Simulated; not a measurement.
Quadrupolar parameters in Ti4AlN3

The cell is a COD entry.

```
Ti Al N
1.0
     2.99100    0.00000    0.00000
    -1.49550    2.59028    0.00000
     0.00000    0.00000   23.39600
Ti Al N
8 2 6
Direct
  0.00000 0.00000 0.15470
  0.00000 0.00000 0.65470
  0.00000 0.00000 0.34530
  0.00000 0.00000 0.84530
  0.33333 0.66667 0.05420
  0.66667 0.33333 0.55420
  0.33333 0.66667 0.44580
  0.66667 0.33333 0.94580
  0.33333 0.66667 0.25000
  0.66667 0.33333 0.75000
  0.00000 0.00000 0.00000
  0.00000 0.00000 0.50000
  0.66667 0.33333 0.10496
  0.33333 0.66667 0.60496
  0.66667 0.33333 0.39504
  0.33333 0.66667 0.89504
```

Atom numbers follow the list; atoms alike are taken as one site, whose name carries the number of the first.

The numbers come from a DFT calculation (PBE, plane waves and PAW, scalar-relativistic, 420 eV cutoff, Γ-centred 13×13×2 k-points, Fermi–Dirac smearing 0.02 eV).

Conventions: |V_zz| ≥ |V_yy| ≥ |V_xx|, η = (V_xx − V_yy)/V_zz, C_Q = eQV_zz/h. Directions are in the Cartesian axes of the cell vectors above, for the atom listed; none is given where the gradient is under 0.02 or η is above 0.95.

| site | first atom | first shell | V_zz (10²¹ V/m²) | η | direction of V_zz (x, y, z) |
| --- | --- | --- | --- | --- | --- |
| Ti1 | 1 | 3 N at 2.08 Å | 1.36 | 0.00 | 0.00 0.00 1.00 |
| Ti5 | 5 | 6 N at 2.10–2.14 Å | -0.47 | 0.00 | 0.00 0.00 1.00 |
| Al | 9 | 6 Ti at 2.82 Å | -4.19 | 0.00 | 0.00 0.00 1.00 |
| N11 | 11 | 6 Ti at 2.14 Å | -0.34 | 0.00 | 0.00 0.00 1.00 |
| N13 | 13 | 6 Ti at 2.08–2.10 Å | 0.12 | 0.00 | 0.00 0.00 1.00 |

An axis of threefold or higher order runs through Ti1, Ti5, Al, N11 and N13, so V_zz lies along it and η is zero.

The largest force is 0.3 eV/Å, so the atoms aren't at the calculated equilibrium and relaxing them would move these values. The run finds no gap above 0.1 eV (a metal, or nearly one), so the gradients can move by 10 % or more with the k-mesh.

Hardware: 4 threads of Intel Xeon Platinum 8259CL CPU @ 2.50GHz (Skylake/Cascade Lake) (x86_64; 16 cores open to the job, memory cap 8.0 GiB, no GPU), a shared host with a load of 0.4 a core. Wall time 13 s, CPU time 48 s, peak memory 1 GiB.
